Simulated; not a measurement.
# ZrO2 (Fm-3m): further runs

One crystal, ZrO2, is run at these levels: PBEsol; tasks: single point, equation of state.

All numbers are computed with an electronic-structure code; they aren't measurements. Logs are shortened: lines on timing, memory, paths and dates and some standing lists are left out, and cuts for length are marked.

## Step 1: The crystal as given

Symmetry: Fm-3m, No. 225, cubic system. Conventional cell: a = 5.090 Å, b = 5.090 Å, c = 5.090 Å, α = 90.00°, β = 90.00°, γ = 90.00°. Around Zr (site symmetry m-3m) lie 8 O at 2.20 Å. O (site symmetry -43m) is surrounded by 4 Zr at 2.20 Å.

Measurements of this composition are mostly on another form, of space group No. 14.

## Step 2: Single point, PBEsol, 10.33 Å³/atom (volume scaled by 0.94)

The input, input.yaml:

```yaml
crystal:
  lattice:
    - [0.0, 2.4931178683, 2.4931178683]
    - [2.4931178683, 0.0, 2.4931178683]
    - [2.4931178683, 2.4931178683, 0.0]
  atoms:
    - { symbol: Zr, position: [0.0, 0.0, 0.0] }
    - { symbol: O, position: [0.75, 0.75, 0.75] }
    - { symbol: O, position: [0.25, 0.25, 0.25] }
hamiltonian:
  xc: pbesol
  pseudopotentials: { kind: paw }
kpoints:
  mp_grid: { grid: [9, 9, 9] }
scf:
  occupations: { method: fermi_dirac, width: 0.05 }
output:
  forces: true
  stress: true
  eigenvalues: true
  write_density: true
  write_potential: true
  elf: true
  volumetric_format: npy
```

Potentials or basis: built-in PAW.

Started as:

```
$ dft run input.yaml --threads 2 --pin off --max-ram 5632MiB --backend cpu --events-out ev --progress --plain --runs-dir out
```

Log:

```text
Warning: RAYON_NUM_THREADS=2 ignored (pool sized by the plan → 2); use --threads N
Engine: dft, x86_64-unknown-linux-gnu
Pseudopotentials: kind: paw
Pseudopotential: Zr, paw, valence charge 12, recommended cutoff 420 eV (normal), Zr.paw
Pseudopotential: O, paw, valence charge 6, recommended cutoff 420 eV (normal), O.paw
Functional definition: PBEsol
  exchange = pbesol_x
  correlation = pbesol_c
Crystal: 3 atoms, lattice volume = 30.993 Å³
Basis set: ecut = 420 eV, 609 PW (Γ), exchange–correlation on 48×48×48 points (8 copies of the dense FFT grid, shifted against one another)
Bands: 16, of which v1, the nominal top of the filled ones, is band 12 counted from 1 (11 counted from 0)
Symmetry: 48 space group operations
Space group: Fm-3m (ITA 225), of the structure as read, at distance tolerance 3.1e-5 Å
k-points: 35 of 729
Non-local potential: Zr, projectors of the file, l = 0: 3, l = 1: 2, l = 2: 2, l = 3: 2
Non-local potential: O, projectors of the file, l = 0: 2, l = 1: 2, l = 2: 1
PAW form: soft (Blöchl's): semilocal exchange-correlation on the pseudo side does not see the compensation charge
PAW frozen core: Zr, regenerated for the run's functional, and the local potential with it (the file was generated under x = pbe(κ = 0.804, μ = 0.2195149727645171), c = pbe(β = 0.06672455060314922))
PAW frozen core: O, regenerated for the run's functional, and the local potential with it (the file was generated under x = pbe(κ = 0.804, μ = 0.2195149727645171), c = pbe(β = 0.06672455060314922))
PAW one-centre angular grid: Zr, 590 points (default); XC on 64 Gauss nodes
PAW one-centre angular grid: O, 110 points (default); XC on 64 Gauss nodes
Initial density: superposition of atomic densities (neutral atoms: chi_scale 0, normalization atom), corrected by the library's trained network
Initial wavefunctions: pseudopotential atomic-orbital guess
Functional: x = pbesol(κ = 0.804, μ = 0.12345679012345678), c = pbesol(β = 0.046)
SCF iter   1: F=—  HF=-5255.588350 eV  |F-HF|=—  |Δ(HF+E_count)|=         —  Δρ=1.68e-2  dr2=6.78e-2  ethr=1.77e-3  ⟨swp⟩=5.6  Hψ=2730  notcnv=0
preconditioner: auto → none  [insulator: Δε(μ)=3.301 eV  Ē_g=17.572 eV  σ=0.050 eV  W_gap=1.00  n_scr=14 (ndim 8)  ℏωp=31.3 eV  f_vac=0.018  D(μ)=0.00/eV (n_scr^D=0)  ε∞_Penn≈4.2]
SCF iter   2: F=—  HF=-5255.578486 eV  |F-HF|=—  |Δ(HF+E_count)|=   9.86e-3  Δρ=1.06e-2  dr2=2.94e-2  ethr=2.82e-4  ⟨swp⟩=2.0  Hψ=1246  notcnv=0
SCF iter   3: F=—  HF=-5255.570531 eV  |F-HF|=—  |Δ(HF+E_count)|=   7.96e-3  Δρ=1.43e-3  dr2=3.75e-4  ethr=1.23e-4  ⟨swp⟩=2.0  Hψ=918  notcnv=0
SCF iter   4: F=—  HF=-5255.570525 eV  |F-HF|=—  |Δ(HF+E_count)|=   5.68e-6  Δρ=3.72e-4  dr2=1.45e-5  ethr=1.56e-6  ⟨swp⟩=2.0  Hψ=961  notcnv=0
SCF iter   5: F=—  HF=-5255.570477 eV  |F-HF|=—  |Δ(HF+E_count)|=   4.88e-5  Δρ=6.75e-5  dr2=1.33e-6  ethr=6.05e-8  ⟨swp⟩=2.7  Hψ=1052  notcnv=0
SCF iter   6: F=-5255.570476 eV  HF=-5255.570476 eV  |F-HF|=1.18e-8  |Δ(HF+E_count)|=   3.74e-7  Δρ=1.08e-5  dr2=2.29e-8  ethr=4.17e-10  ⟨swp⟩=6.6  Hψ=3650  notcnv=0
the search or the solves at the SCF's close seem to have found levels that the self-consistency loop had missed (the run counts 1). By its estimate they hold under 1e-12 electrons; where the run keeps them, the occupations were computed again with them
SCF 1 converged in 6 iterations: F = -5255.570476 eV  dr2 = 2.29e-8
SCF converged after 6 iterations
Free energy (F): -5255.570476 eV
Harris-Foulkes:  -5255.570476 eV  (|F-HF|=1.18e-8)
Internal energy: -5255.570476 eV  (E = F + TS)
E sigma→0 (E₀):  -5255.570476 eV
Fermi energy:    14.787986 eV
--- Per-component energies (eV) ---
  E_band       = -39.033453
  E_kinetic    = 691.829396
  E_local      = -1090.590417  (includes V_loc(G=0)·N_el)
  E_nonlocal   = 173.621108
  E_hartree    = 360.228634
  E_xc         = -310.208090
  E_vxc        = -382.695806  (∫ρ·V_xc dr)
  E_paw        = -3203.934111  (= ΣΔE_a)
  E_vpaw       = -151.660664  (= ΣTr[D̂ρ^β])
  E_aug_tail   = 0.004957  (compensation charges beyond the density's cutoff)
  E_ewald      = -1876.758251
  E_core_change = 0.236296  (= ΣΔE_core)
  E_smearing   = -0.000000  (= −TS)
  E_closure    = -0.000000  (closes the sum)
  Σ components = -5255.570476   (vs F -5255.570476, Δ=0.00e0)
--- Forces (eV/Å), atoms counted from 1 ---
  atom   1  Zr    -0.00000000    -0.00000000    -0.00000000
  atom   2  O      0.00000000    -0.00000000     0.00000000
  atom   3  O     -0.00000000    -0.00000000     0.00000000
  max |Σ_I F_I| component: 5.64e-18 eV/Å
--- Stress (GPa, compression-positive) ---
       13.055102       0.000000       0.000000
        0.000000      13.055102       0.000000
        0.000000       0.000000      13.055102
  P = ⅓ Tr σ = 13.0551 GPa (130.551 kbar)
--- Band table (eV; the first three rows and the last of 35) ---
  k-point 0: bands = ["-34.6145", "-12.4799", "-12.4799", "-12.4799", "-5.3936", "-2.5470", "7.3938", "7.3938", "7.3938", "12.4850", "12.4850", "12.4850", "16.4974", "16.4974", "19.8781", "23.2115"]
  k-point 1: bands = ["-34.6068", "-12.6052", "-12.4910", "-12.4910", "-5.1792", "-2.6972", "7.5247", "7.5247", "7.7755", "12.1786", "12.2322", "12.2322", "16.7712", "16.7712", "20.2733", "22.7028"]
  k-point 2: bands = ["-34.5870", "-12.8977", "-12.5189", "-12.5189", "-4.6986", "-2.9814", "7.8590", "7.8590", "8.7074", "11.5237", "11.7570", "11.7570", "17.2289", "17.2289", "20.3690", "22.4937"]
  k-point 34: bands = ["-34.5270", "-13.1832", "-13.0361", "-12.7057", "-3.4577", "-3.3093", "7.8476", "8.3195", "10.2393", "10.6845", "11.7109", "12.6729", "17.6198", "17.8769", "19.8730", "20.0622"]
```

Run time: 1.2 s. Hardware: 2 threads of Intel Xeon Platinum 8175M at 2.50GHz (Skylake/Cascade Lake), shared host; peak memory 0.36 GiB.

What came out:

* Free energy: -5255.5705 eV
* Pressure: 13.1 GPa
* Band gap on the k mesh: 3.50 eV, indirect (least direct gap 4.01 eV)

Caveat: odd divisions of the mesh miss points on the zone boundary, where band edges often lie, so the gap on the mesh can be too wide; the pressure holds a Pulay correction of +0.8 GPa for the finite cutoff; the PAW data sets come from PBE, with cores solved anew for the run's functional, which leaves a small shift of forces and pressure.

## Step 3: Single point, PBEsol, 10.55 Å³/atom (volume scaled by 0.96)

Edit input.yaml of step 2 so:

```diff
@@ -2,5 +2,5 @@
   lattice:
-    - [0.0, 2.4931178683, 2.4931178683]
-    - [2.4931178683, 0.0, 2.4931178683]
-    - [2.4931178683, 2.4931178683, 0.0]
+    - [0.0, 2.5106756148, 2.5106756148]
+    - [2.5106756148, 0.0, 2.5106756148]
+    - [2.5106756148, 2.5106756148, 0.0]
   atoms:
```

Potentials or basis: built-in PAW.

Started as:

```
$ dft run input.yaml --threads 2 --pin off --max-ram 5632MiB --backend cpu --events-out ev --progress --plain --runs-dir out
```

It took 1.2 s on 2 threads of Intel Xeon Platinum 8175M at 2.50GHz (Skylake/Cascade Lake), shared host; peak memory 0.36 GiB.

The run converged. Its results:

```yaml
Free_energy: -5255.6114 eV
Pressure: 6.8 GPa
Band_gap_on_the_k_mesh: 3.45 eV, indirect (least direct gap 3.95 eV)
```

Caveat: odd divisions of the mesh miss points on the zone boundary, where band edges often lie, so the gap on the mesh can be too wide; the pressure holds a Pulay correction of +0.8 GPa for the finite cutoff; the PAW data sets come from PBE, with cores solved anew for the run's functional, which leaves a small shift of forces and pressure.

## Step 4: Single point, PBEsol, 10.77 Å³/atom (volume scaled by 0.98)

Edit input.yaml of step 3 so:

```diff
@@ -2,5 +2,5 @@
   lattice:
-    - [0.0, 2.5106756148, 2.5106756148]
-    - [2.5106756148, 0.0, 2.5106756148]
-    - [2.5106756148, 2.5106756148, 0.0]
+    - [0.0, 2.5279911663, 2.5279911663]
+    - [2.5279911663, 0.0, 2.5279911663]
+    - [2.5279911663, 2.5279911663, 0.0]
   atoms:
@@ -20,5 +20 @@
   eigenvalues: true
-  write_density: true
-  write_potential: true
-  elf: true
-  volumetric_format: npy
```

Started as:

```
$ dft run input.yaml --threads 2 --pin off --max-ram 5632MiB --backend cpu --events-out ev --progress --plain --runs-dir out
```

Wall time 0.95 s (2 threads of Intel Xeon Platinum 8175M at 2.50GHz (Skylake/Cascade Lake), shared host); peak memory 0.36 GiB.

Results (log left out):

| Item | Value |
| --- | --- |
| Free energy | -5255.6277 eV |
| Pressure | 1.2 GPa |
| Band gap on the k mesh | 3.39 eV, indirect (least direct gap 3.89 eV) |

Caveat: odd divisions of the mesh miss points on the zone boundary, where band edges often lie, so the gap on the mesh can be too wide; the pressure holds a Pulay correction of +0.8 GPa for the finite cutoff; the PAW data sets come from PBE, with cores solved anew for the run's functional, which leaves a small shift of forces and pressure.

## Step 5: Single point, PBEsol, 10.99 Å³/atom

Edit input.yaml of step 4 so:

```diff
@@ -2,5 +2,5 @@
   lattice:
-    - [0.0, 2.5279911663, 2.5279911663]
-    - [2.5279911663, 0.0, 2.5279911663]
-    - [2.5279911663, 2.5279911663, 0.0]
+    - [0.0, 2.5450727058, 2.5450727058]
+    - [2.5450727058, 0.0, 2.5450727058]
+    - [2.5450727058, 2.5450727058, 0.0]
   atoms:
@@ -20 +20,5 @@
   eigenvalues: true
+  write_density: true
+  write_potential: true
+  elf: true
+  volumetric_format: npy
```

Started as:

```
$ dft run input.yaml --threads 2 --pin off --max-ram 5632MiB --backend cpu --events-out ev --progress --plain --runs-dir out
```

It took 1.2 s on 2 threads of Intel Xeon Platinum 8175M at 2.50GHz (Skylake/Cascade Lake), shared host; peak memory 0.37 GiB.

It converged, with:

- Free energy: -5255.6223 eV
- Pressure: -3.8 GPa
- Band gap on the k mesh: 3.34 eV, indirect (least direct gap 3.83 eV)

Caveat: odd divisions of the mesh miss points on the zone boundary, where band edges often lie, so the gap on the mesh can be too wide; the pressure holds a Pulay correction of +0.7 GPa for the finite cutoff; the PAW data sets come from PBE, with cores solved anew for the run's functional, which leaves a small shift of forces and pressure.

## Step 6: Single point, PBEsol, 11.21 Å³/atom (volume scaled by 1.02)

Edit input.yaml of step 5 so:

```diff
@@ -2,5 +2,5 @@
   lattice:
-    - [0.0, 2.5450727058, 2.5450727058]
-    - [2.5450727058, 0.0, 2.5450727058]
-    - [2.5450727058, 2.5450727058, 0.0]
+    - [0.0, 2.5619279831, 2.5619279831]
+    - [2.5619279831, 0.0, 2.5619279831]
+    - [2.5619279831, 2.5619279831, 0.0]
   atoms:
@@ -20,5 +20 @@
   eigenvalues: true
-  write_density: true
-  write_potential: true
-  elf: true
-  volumetric_format: npy
```

Potentials or basis: built-in PAW.

Started as:

```
$ dft run input.yaml --threads 2 --pin off --max-ram 5632MiB --backend cpu --events-out ev --progress --plain --runs-dir out
```

Wall time 0.96 s (2 threads of Intel Xeon Platinum 8175M at 2.50GHz (Skylake/Cascade Lake), shared host); peak memory 0.37 GiB.

The run converged. Its results:

```yaml
Free_energy: -5255.5971 eV
Pressure: -8.3 GPa
Band_gap_on_the_k_mesh: 3.28 eV, indirect (least direct gap 3.77 eV)
```

Caveat: odd divisions of the mesh miss points on the zone boundary, where band edges often lie, so the gap on the mesh can be too wide; the pressure holds a Pulay correction of +0.7 GPa for the finite cutoff; the PAW data sets come from PBE, with cores solved anew for the run's functional, which leaves a small shift of forces and pressure.

## Step 7: Single point, PBEsol, 11.43 Å³/atom (volume scaled by 1.04)

Edit input.yaml of step 6 so:

```diff
@@ -2,5 +2,5 @@
   lattice:
-    - [0.0, 2.5619279831, 2.5619279831]
-    - [2.5619279831, 0.0, 2.5619279831]
-    - [2.5619279831, 2.5619279831, 0.0]
+    - [0.0, 2.5785643453, 2.5785643453]
+    - [2.5785643453, 0.0, 2.5785643453]
+    - [2.5785643453, 2.5785643453, 0.0]
   atoms:
```

Started as:

```
$ dft run input.yaml --threads 2 --pin off --max-ram 5632MiB --backend cpu --events-out ev --progress --plain --runs-dir out
```

Wall time 0.97 s (2 threads of Intel Xeon Platinum 8175M at 2.50GHz (Skylake/Cascade Lake), shared host); peak memory 0.37 GiB.

The run converged. Its results:

| Quantity | Value |
| --- | --- |
| Free energy | -5255.5543 eV |
| Pressure | -12.4 GPa |
| Band gap on the k mesh | 3.23 eV, indirect (least direct gap 3.71 eV) |

Caveat: odd divisions of the mesh miss points on the zone boundary, where band edges often lie, so the gap on the mesh can be too wide; the pressure holds a Pulay correction of +0.7 GPa for the finite cutoff; the PAW data sets come from PBE, with cores solved anew for the run's functional, which leaves a small shift of forces and pressure.

## Step 8: Single point, PBEsol, 11.65 Å³/atom (volume scaled by 1.06)

Edit input.yaml of step 7 so:

```diff
@@ -2,5 +2,5 @@
   lattice:
-    - [0.0, 2.5785643453, 2.5785643453]
-    - [2.5785643453, 0.0, 2.5785643453]
-    - [2.5785643453, 2.5785643453, 0.0]
+    - [0.0, 2.5949887648, 2.5949887648]
+    - [2.5949887648, 0.0, 2.5949887648]
+    - [2.5949887648, 2.5949887648, 0.0]
   atoms:
```

Started as:

```
$ dft run input.yaml --threads 2 --pin off --max-ram 5632MiB --backend cpu --events-out ev --progress --plain --runs-dir out
```

Wall time 0.97 s (2 threads of Intel Xeon Platinum 8175M at 2.50GHz (Skylake/Cascade Lake), shared host); peak memory 0.37 GiB.

Results (log left out):

```yaml
Free_energy: -5255.4957 eV
Pressure: -16.1 GPa
Band_gap_on_the_k_mesh: 3.18 eV, indirect (least direct gap 3.65 eV)
```

Caveat: odd divisions of the mesh miss points on the zone boundary, where band edges often lie, so the gap on the mesh can be too wide; the pressure holds a Pulay correction of +0.7 GPa for the finite cutoff; the PAW data sets come from PBE, with cores solved anew for the run's functional, which leaves a small shift of forces and pressure.

## Step 9: Equation of state, PBEsol

Potentials or basis: built-in PAW.

No new run: the results of the series are fitted here.

What came out:

* Equilibrium volume: 10.82 Å³/atom
* Bulk modulus: 256 GPa
* Pressure derivative of the bulk modulus: 4.4

Energy against volume, from the lowest point:
```tsv
volume (Å³/atom)	energy (meV/atom)
10.331	19.09
10.551	5.44
10.770	0.00
10.990	1.81
11.210	10.20
11.430	24.50
11.650	44.03
```
